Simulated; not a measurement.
K3TaS4, one structure, two calculations

Cell: a measured structure from the Crystallography Open Database (COD), its atoms then relaxed with PBE in this cell.

```cif
data_K3TaS4
_symmetry_space_group_name_H-M 'Pnma'
_symmetry_Int_Tables_number 62
_cell_length_a 9.3150
_cell_length_b 10.8490
_cell_length_c 9.4070
_cell_angle_alpha 90.000
_cell_angle_beta 90.000
_cell_angle_gamma 90.000
loop_
_atom_site_label
_atom_site_type_symbol
_atom_site_symmetry_multiplicity
_atom_site_Wyckoff_symbol
_atom_site_fract_x
_atom_site_fract_y
_atom_site_fract_z
K1 K 8 d 0.5574 0.5463 0.2884
K9 K 4 c 0.6354 0.2500 0.0815
Ta Ta 4 c 0.7140 0.2500 0.5122
S17 S 4 c 0.4894 0.2500 0.4141
S21 S 4 c 0.6917 0.2500 0.7539
S25 S 8 d 0.8336 0.4240 0.4459
```

One atom of each set is listed.

First run. All values are calculated (DFT, PBE, plane waves and PAW, scalar-relativistic, 420 eV cutoff, Γ-centred 3×3×3 k-points, Fermi–Dirac smearing 0.02 eV), not measured.

| site | V_zz (10²¹ V/m²) | η |
| --- | --- | --- |
| K1 | 1.24 | 0.82 |
| K9 | 1.58 | 0.74 |
| Ta | -3.62 | 0.88 |
| S17 | -1.09 | 0.38 |
| S21 | -0.55 | 0.38 |
| S25 | -0.87 | 0.02 |

Second run. The same atoms and settings, except that the functional is r2SCAN and the cutoff is 500 eV.

(1) Given the first result, estimate the second.

## Answers

(1) 

```tsv
site	V_zz	η	change of V_zz
K1	1.35	0.80	+0.11
K9	1.69	0.77	+0.11
Ta	-3.57	0.87	+0.05
S17	-0.81	0.33	+0.28
S21	-0.73	0.42	-0.18
S25	-0.67	0.30	+0.20
```

The largest change of V_zz is on S17, from -1.09 to -0.81. In per cent, |V_zz| changes by +7 to +9 on K, -1 on Ta, -26 to +32 on S (all sites that start above 0.5). Where |V_zz| stays above 0.1 and the axes keep their order, η moves most on S25, from 0.02 to 0.30. On S21 V_xx and V_yy change places (or their axes turn by over 50°), so the two values of η hide a larger change.

Without spin–orbit coupling the gradients at and beside Ta can be off by some per cent, at some sites by more. With these PAW files V_zz is typically within 2 to 3 % of all-electron values, but misses above 10 % occur on Ta.

Time and hardware: of two timed runs behind this (inputs of 32 atoms), the shorter took 4.1 min of wall time and the longer 5.2 min, on one thread of Arm Neoverse V2. Launch command: `dft run input.yaml --threads 1 --pin off --max-ram 3072MiB --backend cpu --events-out ev --progress --plain --runs-dir out`. The hosts were shared, and the program was a development build.
